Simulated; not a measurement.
# Ge (P4_32_12): a series of runs

The runs below take Ge through band structure, with PBEsol.

All numbers are computed with an electronic-structure code; they aren't measurements. Logs are shortened: lines on timing, memory, paths and dates and some standing lists are left out, and cuts for length are marked.

**The experiment to reproduce.**

From “Properties of the exotic metastable ST12 germanium allotrope”, 2017, pmc:5216117, for a powder of Ge: band gap 0.74 ± 0.02 eV (optical).

The results are compared with them further down.

**1. Starting point**

It takes space group P4_32_12 (No. 96, tetragonal). The conventional cell has a = 5.930 Å, b = 5.930 Å, c = 6.980 Å, α = 90.00°, β = 90.00°, γ = 90.00°. Ge (site symmetry 1) has 4 Ge at 2.44 to 2.55 Å as nearest neighbours. Ge (site symmetry 2) has 4 Ge at 2.44 to 2.55 Å as nearest neighbours.

This isn't the form of Ge at room conditions, which is diamond.

**2. Band structure, PBEsol**

input.yaml

```yaml
crystal:
  lattice:
    - [5.93, 0.0, 0.0]
    - [0.0, 5.93, 0.0]
    - [0.0, 0.0, 6.98]
  atoms:
    - { symbol: Ge, position: [0.375, 0.1667, 0.75] }
    - { symbol: Ge, position: [0.3333, 0.875, 0.5] }
    - { symbol: Ge, position: [0.625, 0.8333, 0.25] }
    - { symbol: Ge, position: [0.6667, 0.125, 0.0] }
    - { symbol: Ge, position: [0.875, 0.3333, 0.5] }
    - { symbol: Ge, position: [0.8333, 0.625, 0.75] }
    - { symbol: Ge, position: [0.125, 0.6667, 0.0] }
    - { symbol: Ge, position: [0.1667, 0.375, 0.25] }
    - { symbol: Ge, position: [0.575, 0.425, 0.25] }
    - { symbol: Ge, position: [0.925, 0.925, 0.5] }
    - { symbol: Ge, position: [0.425, 0.575, 0.75] }
    - { symbol: Ge, position: [0.075, 0.075, 0.0] }
hamiltonian:
  xc: pbesol
  pseudopotentials: { kind: paw }
kpoints:
  mp_grid: { grid: [5, 5, 4] }
  band_path:
    path:
      - [[0.0, 0.0, 0.0], [0.0, 0.5, 0.0], [0.5, 0.5, 0.0], [0.0, 0.0, 0.0], [0.0, 0.0, 0.5], [0.0, 0.5, 0.5], [0.5, 0.5, 0.5], [0.0, 0.0, 0.5]]
      - [[0.0, 0.5, 0.0], [0.0, 0.5, 0.5]]
      - [[0.5, 0.5, 0.0], [0.5, 0.5, 0.5]]
    npoints: 10
scf:
  occupations: { method: fermi_dirac, width: 0.05 }
  n_extra_bands: 30
output:
  forces: true
  stress: true
  eigenvalues: true
  fatbands: true
  write_density: true
  write_potential: true
  elf: true
  volumetric_format: npy
```

Potentials or basis: built-in PAW.

The run is started by

```
> dft run input.yaml --threads 4 --pin off --max-ram 11264MiB --backend cpu --events-out ev --progress --plain --runs-dir out
```

Standard output:

```text
Warning: RAYON_NUM_THREADS=4 ignored (pool sized by the plan → 4); use --threads N
scf.n_extra_bands = 30 over 84 filled bands (N_el = 168.0): the run solves 114 bands
Engine: dft, x86_64-unknown-linux-gnu
Pseudopotentials: kind: paw
Pseudopotential: Ge, paw, valence charge 14, recommended cutoff 420 eV (normal), Ge.paw
Functional definition: PBEsol
  exchange = pbesol_x
  correlation = pbesol_c
Crystal: 12 atoms, lattice volume = 245.451 Å³
Basis set: ecut = 420 eV, 4783 PW (Γ), exchange–correlation on 80×80×96 points (8 copies of the dense FFT grid, shifted against one another)
Bands: 114, of which v1, the nominal top of the filled ones, is band 84 counted from 1 (83 counted from 0)
Symmetry: 8 space group operations
Space group: P43212 (ITA 96), of the structure as read, at distance tolerance 6.3e-5 Å
k-points: 18 of 100 (time reversal used)
Non-local potential: Ge, projectors of the file, l = 0: 2, l = 1: 2, l = 2: 3, l = 3: 1
PAW form: soft (Blöchl's): semilocal exchange-correlation on the pseudo side does not see the compensation charge
PAW frozen core: Ge, regenerated for the run's functional, and the local potential with it (the file was generated under x = pbe(κ = 0.804, μ = 0.2195149727645171), c = pbe(β = 0.06672455060314922))
PAW one-centre angular grid: Ge, 590 points (default); XC on 64 Gauss nodes
Initial density: superposition of atomic densities (neutral atoms: chi_scale 0, normalization atom), corrected by the library's trained network
Initial wavefunctions: pseudopotential atomic-orbital guess
Functional: x = pbesol(κ = 0.804, μ = 0.12345679012345678), c = pbesol(β = 0.046)
SCF iter   1: F=—  HF=-51040.417967 eV  |F-HF|=—  |Δ(HF+E_count)|=         —  Δρ=1.87e-3  dr2=7.64e-3  ethr=1.77e-3  ⟨swp⟩=5.7  Hψ=7558  notcnv=0  defer=87
preconditioner: auto → Resta (q_TF=auto, 2.561 Å⁻¹)  ε∞=2.6  [insulator: Δε(μ)=0.673 eV  Ē_g=24.307 eV  σ=0.050 eV  W_gap=1.00  n_scr=80 (ndim 8)  ℏωp=30.7 eV  f_vac=0.000  D(μ)=0.01/eV (n_scr^D=0)  ε∞_Penn≈2.6]
SCF iter   2: F=—  HF=-51040.408182 eV  |F-HF|=—  |Δ(HF+E_count)|=   9.79e-3  Δρ=9.70e-4  dr2=1.88e-3  ethr=4.55e-6  ⟨swp⟩=2.5  Hψ=3898  notcnv=0  defer=182
SCF iter   3: F=—  HF=-51040.408016 eV  |F-HF|=—  |Δ(HF+E_count)|=   1.66e-4  Δρ=2.48e-4  dr2=1.03e-4  ethr=1.12e-6  ⟨swp⟩=2.0  Hψ=3189  notcnv=0  defer=182
SCF iter   4: F=—  HF=-51040.408062 eV  |F-HF|=—  |Δ(HF+E_count)|=   4.59e-5  Δρ=1.67e-4  dr2=3.35e-5  ethr=6.13e-8  ⟨swp⟩=2.0  Hψ=3189  notcnv=0  defer=182
SCF iter   5: F=—  HF=-51040.407997 eV  |F-HF|=—  |Δ(HF+E_count)|=   6.50e-5  Δρ=3.48e-5  dr2=1.66e-6  ethr=2.00e-8  ⟨swp⟩=2.0  Hψ=3189  notcnv=0  defer=182
SCF iter   6: F=—  HF=-51040.408191 eV  |F-HF|=—  |Δ(HF+E_count)|=   1.94e-4  Δρ=8.10e-6  dr2=1.53e-7  ethr=9.87e-10  ⟨swp⟩=2.0  Hψ=3189  notcnv=0  defer=182
SCF iter   7: F=-51040.408191 eV  HF=-51040.408191 eV  |F-HF|=7.19e-9  |Δ(HF+E_count)|=   1.04e-7  Δρ=2.39e-6  dr2=9.11e-9  ethr=5.95e-11  ⟨swp⟩=11.9  Hψ=12946  notcnv=0
SCF 1 converged in 7 iterations: F = -51040.408191 eV  dr2 = 9.11e-9
NSCF: frozen V_eff on 93 k-points
SCF converged after 7 iterations
Free energy (F): -51040.408191 eV
Harris-Foulkes:  -51040.408191 eV  (|F-HF|=7.19e-9)
Internal energy: -51040.407975 eV  (E = F + TS)
E sigma→0 (E₀):  -51040.408083 eV
Entropy (-TS):   -0.000216 eV (-0.018 meV/atom)
Fermi energy:    9.463574 eV
--- Per-component energies (eV) ---
  E_band       = -1601.993205
  E_kinetic    = 1337.729282
  E_local      = -27852.738006  (includes V_loc(G=0)·N_el)
  E_nonlocal   = 5034.923515
  E_hartree    = 12201.180372
  E_xc         = -900.997280
  E_vxc        = -778.387423  (∫ρ·V_xc dr)
  E_paw        = -23742.097531  (= ΣΔE_a)
  E_vpaw       = -3745.874009  (= ΣTr[D̂ρ^β])
  E_aug_tail   = 0.003653  (compensation charges beyond the density's cutoff)
  E_ewald      = -17129.427215
  E_core_change = 11.015235  (= ΣΔE_core)
  E_smearing   = -0.000216  (= −TS)
  E_closure    = -0.000000  (closes the sum)
  Σ components = -51040.408191   (vs F -51040.408191, Δ=0.00e0)
--- Forces (eV/Å), atoms counted from 1 ---
  atom   1  Ge    -0.33124237    -0.18606635     0.12043865
  atom   2  Ge     0.18606635    -0.33124237     0.12043865
  atom   3  Ge     0.33124237     0.18606635     0.12043865
  atom   4  Ge    -0.18606635     0.33124237     0.12043865
  atom   5  Ge    -0.33124237     0.18606635    -0.12043865
  atom   6  Ge     0.18606635     0.33124237    -0.12043865
  atom   7  Ge     0.33124237    -0.18606635    -0.12043865
  atom   8  Ge    -0.18606635    -0.33124237    -0.12043865
  atom   9  Ge     0.60368794    -0.60368794    -0.00000000
  atom  10  Ge    -0.60368794    -0.60368794    -0.00000000
  atom  11  Ge    -0.60368794     0.60368794     0.00000000
  atom  12  Ge     0.60368794     0.60368794    -0.00000000
  max |Σ_I F_I| component: 2.22e-16 eV/Å
--- Stress (GPa, compression-positive) ---
        0.875819       0.000000       0.000000
        0.000000       0.875819      -0.000000
        0.000000      -0.000000      -0.123160
  P = ⅓ Tr σ = 0.5428 GPa (5.428 kbar)
--- Band table (eV; the first three rows and the last of 18) ---
  k-point 0: bands = ["-15.2005", "-15.1756", "-15.1756", "-15.1560", "-15.1535", "-15.1514", "-15.1514", "-15.1325", "-15.1197", "-15.1197", "-15.1145", "-15.1138", "-15.1099", "-15.0947", "-15.0637", "-15.0619", "-15.0619", "-15.0537", "-15.0469", "-15.0469", "-15.0407", "-15.0403", "-15.0400", "-15.0400", "-15.0213", "-15.0131", "-15.0080", "-15.0080", "-14.9913", "-14.9867", "-14.9867", "-14.9707", "-14.9606", "-14.9602", "-14.9602", "-14.9593", "-14.9500", "-14.9500", "-14.9396", "-14.9365", "-14.9331", "-14.9146", "-14.9122", "-14.9122", "-14.8922", "-14.8922", "-14.8739", "-14.8739", "-14.8675", "-14.8623", "-14.8599", "-14.8564", "-14.8520", "-14.8520", "-14.8430", "-14.8363", "-14.8261", "-14.7979", "-14.7979", "-14.7975", "-3.4139", "-0.9206", "-0.9206", "-0.2050", "0.4150", "0.5090", "0.5090", "2.9384", "3.2141", "3.2141", "3.6864", "3.7933", "5.3065", "5.4274", "5.4274", "5.8277", "5.9385", "6.2515", "6.2515", "7.2236", "8.2792", "8.2792", "8.2808", "9.0650", "10.5942", "10.5942", "10.6450", "11.5427", "12.5522", "12.8675", "13.0523", "13.1470", "13.6324", "13.6324", "13.9759", "13.9759", "14.9547", "15.2604", "15.8001", "15.8267", "15.8267", "16.1523", "16.5417", "16.5417", "16.6117", "17.0023", "17.0742", "17.0742", "17.6972", "17.6972", "17.7473", "18.4380", "18.4668", "18.6722"]
  k-point 1: bands = ["-15.2001", "-15.1879", "-15.1646", "-15.1553", "-15.1541", "-15.1538", "-15.1462", "-15.1369", "-15.1237", "-15.1168", "-15.1167", "-15.1158", "-15.1008", "-15.0854", "-15.0663", "-15.0625", "-15.0615", "-15.0539", "-15.0510", "-15.0478", "-15.0448", "-15.0410", "-15.0363", "-15.0360", "-15.0241", "-15.0147", "-15.0078", "-15.0068", "-14.9944", "-14.9892", "-14.9804", "-14.9801", "-14.9682", "-14.9651", "-14.9578", "-14.9545", "-14.9484", "-14.9436", "-14.9385", "-14.9348", "-14.9330", "-14.9230", "-14.9129", "-14.9018", "-14.8947", "-14.8863", "-14.8789", "-14.8720", "-14.8673", "-14.8655", "-14.8633", "-14.8523", "-14.8507", "-14.8497", "-14.8471", "-14.8378", "-14.8198", "-14.8024", "-14.7976", "-14.7963", "-3.2441", "-1.9376", "-0.1480", "0.0579", "0.1926", "0.5020", "1.0319", "2.3094", "2.7737", "3.6570", "3.7136", "3.7516", "4.6279", "4.8494", "6.1232", "6.2987", "6.5924", "6.7298", "6.7404", "7.0314", "7.8852", "8.2164", "8.2868", "8.3685", "10.9638", "11.1046", "11.2668", "11.5616", "11.6769", "11.7037", "12.0713", "12.2129", "13.2491", "13.9865", "14.6065", "14.7015", "15.1788", "15.3265", "15.5055", "15.5400", "15.7908", "16.1924", "16.2312", "16.4270", "16.7601", "16.9998", "17.3568", "17.5171", "17.6457", "17.7640", "18.4246", "18.4323", "18.8186", "18.9086"]
  k-point 2: bands = ["-15.1967", "-15.1967", "-15.1571", "-15.1571", "-15.1546", "-15.1546", "-15.1411", "-15.1411", "-15.1229", "-15.1229", "-15.1171", "-15.1171", "-15.0779", "-15.0779", "-15.0728", "-15.0728", "-15.0567", "-15.0567", "-15.0560", "-15.0560", "-15.0437", "-15.0437", "-15.0306", "-15.0306", "-15.0199", "-15.0199", "-15.0018", "-15.0018", "-14.9999", "-14.9999", "-14.9805", "-14.9805", "-14.9728", "-14.9728", "-14.9549", "-14.9549", "-14.9399", "-14.9399", "-14.9384", "-14.9384", "-14.9290", "-14.9290", "-14.9079", "-14.9079", "-14.8816", "-14.8816", "-14.8777", "-14.8777", "-14.8744", "-14.8744", "-14.8541", "-14.8541", "-14.8499", "-14.8499", "-14.8434", "-14.8434", "-14.8100", "-14.8100", "-14.7968", "-14.7968", "-2.7420", "-2.7420", "-0.0055", "-0.0055", "0.5756", "0.5756", "1.5447", "1.5447", "3.1170", "3.1170", "3.7103", "3.7103", "4.5485", "4.5485", "6.3808", "6.3808", "6.9487", "6.9487", "7.2709", "7.2709", "8.0190", "8.0190", "8.5207", "8.5207", "10.0087", "10.0087", "10.6360", "10.6360", "12.5325", "12.5325", "12.6387", "12.6387", "13.4365", "13.4365", "13.7596", "13.7596", "15.0558", "15.0558", "15.0849", "15.0849", "16.4661", "16.4661", "16.7358", "16.7358", "17.1730", "17.1730", "17.3652", "17.3652", "17.6158", "17.6158", "18.9019", "18.9019", "19.4905", "19.4905"]
  k-point 17: bands = ["-15.1812", "-15.1812", "-15.1773", "-15.1773", "-15.1449", "-15.1449", "-15.1432", "-15.1432", "-15.1096", "-15.1096", "-15.1038", "-15.1038", "-15.0969", "-15.0969", "-15.0861", "-15.0861", "-15.0593", "-15.0593", "-15.0493", "-15.0493", "-15.0353", "-15.0353", "-15.0266", "-15.0266", "-15.0069", "-15.0069", "-15.0019", "-15.0019", "-14.9863", "-14.9863", "-14.9797", "-14.9797", "-14.9655", "-14.9655", "-14.9560", "-14.9560", "-14.9343", "-14.9343", "-14.9263", "-14.9263", "-14.9204", "-14.9204", "-14.9140", "-14.9140", "-14.8988", "-14.8988", "-14.8901", "-14.8901", "-14.8703", "-14.8703", "-14.8697", "-14.8697", "-14.8504", "-14.8504", "-14.8470", "-14.8470", "-14.8210", "-14.8210", "-14.8083", "-14.8083", "-1.6389", "-1.6389", "-1.1362", "-1.1362", "-0.1849", "-0.1849", "0.2460", "0.2460", "4.1795", "4.1795", "4.6320", "4.6320", "6.3136", "6.3136", "6.7075", "6.7075", "7.1101", "7.1101", "7.5414", "7.5414", "7.9761", "7.9761", "8.3531", "8.3531", "10.4526", "10.4526", "10.8227", "10.8227", "11.5141", "11.5141", "11.9038", "11.9038", "12.4861", "12.4861", "13.0926", "13.0926", "14.0813", "14.0813", "14.6128", "14.6128", "15.4916", "15.4916", "15.8930", "15.8930", "16.6577", "16.6577", "17.0417", "17.0417", "18.0907", "18.0907", "18.7829", "18.7829", "19.4631", "19.4631"]
```

Run time: 64 s. Hardware: 4 threads of Intel Xeon Platinum 8259CL at 2.50GHz (Skylake/Cascade Lake), shared host; peak memory 2 GiB.

Results:

| Item | Value |
| --- | --- |
| Free energy | -51040.4082 eV |
| Pressure | 0.5 GPa |
| Largest force | 0.854 eV/Å |
| Band gap on the k mesh | 0.67 eV, direct |
| Band gap along the path | 0.41 eV, direct |

Forces in eV/Å, atoms in the order of the input:
```
Ge  -0.331 -0.186  0.120
Ge   0.186 -0.331  0.120
Ge   0.331  0.186  0.120
Ge  -0.186  0.331  0.120
Ge  -0.331  0.186 -0.120
Ge   0.186  0.331 -0.120
Ge   0.331 -0.186 -0.120
Ge  -0.186 -0.331 -0.120
Ge   0.604 -0.604  0.000
Ge  -0.604 -0.604  0.000
Ge  -0.604  0.604  0.000
Ge   0.604  0.604  0.000
```

Stress tensor (GPa, compression positive):
```
 0.88  0.00  0.00
 0.00  0.88  0.00
 0.00  0.00 -0.12
```

Levels at the corners of the path, in eV from the valence-band top:
```
point  band 80  band 81  band 82  band 83  band 84  band 85  band 86  band 87  band 88  band 89
    Γ    -1.93    -0.88    -0.88    -0.88    -0.09     1.44     1.44     1.49     2.39     3.39
    X    -1.81    -0.57    -0.57    -0.14    -0.14     1.29     1.29     2.23     2.23     2.51
    M    -1.14    -0.32    -0.32    -0.04    -0.04     1.15     1.15     1.44     1.44     1.98
    Γ    -1.93    -0.88    -0.88    -0.88    -0.09     1.44     1.44     1.49     2.39     3.39
    Z    -1.89    -1.14    -1.14    -0.64    -0.64     0.85     0.85     1.48     1.48     3.37
    R    -1.16    -0.82    -0.82    -0.43    -0.43     0.74     0.74     1.41     1.41     2.52
    A    -1.43    -1.07    -1.07    -1.07    -1.07     1.20     1.20     1.20     1.20     2.08
    Z    -1.89    -1.14    -1.14    -0.64    -0.64     0.85     0.85     1.48     1.48     3.37
    X    -1.81    -0.57    -0.57    -0.14    -0.14     1.29     1.29     2.23     2.23     2.51
    R    -1.16    -0.82    -0.82    -0.43    -0.43     0.74     0.74     1.41     1.41     2.52
    M    -1.14    -0.32    -0.32    -0.04    -0.04     1.15     1.15     1.44     1.44     1.98
    A    -1.43    -1.07    -1.07    -1.07    -1.07     1.20     1.20     1.20     1.20     2.08
```

Caveat: the k mesh misses the band edges, so the gap on the mesh is wider than the one along the path; the PAW data sets come from PBE, with cores solved anew for the run's functional, which leaves a small shift of forces and pressure.

(Part 1 of 2 ends here.)
